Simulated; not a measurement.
Input and command of a calculation (plane waves; scalar-relativistic PAW potentials unless the input names others):

```yaml
crystal:
  lattice:
    - [0.0, 3.7972027724, 3.8030864265]
    - [1.6685951552, 0.0, 3.8030864265]
    - [1.6685951552, 3.7972027724, 0.0]
  atoms:
    - { symbol: H, position: [0.0, 0.0, 0.0] }
    - { symbol: Br, position: [0.5, 0.5, 0.5] }
basis:
  ecutwfc: 500
kpoints:
  mp_grid: { grid: [10, 10, 10] }
hamiltonian:
  xc: r2scan
scf:
  occupations: { method: gaussian, width: 0.02 }
  mixing: { algorithm: broyden, beta: 1.5, ndim: 1, preconditioner: none }
  max_iter: 80
output:
  forces: true
  eigenvalues: true
  stress: true
```

```bash
dft run input.yaml --threads 1 --pin off --max-ram 1331MiB --backend cpu --events-out ev --progress --plain --runs-dir out
```

Problem. What is wrong with this input?

Solution. The program refuses it, because of mixing far too strong (scf.mixing: not typed → {"algorithm": "broyden", "beta": 1.5, "ndim": 1, "preconditioner": "none"}). Without that key it is accepted.

Abridged log:
```
Error: invalid value for `scf.mixing.beta`: must be finite and in (0, 1]; got 1.5
```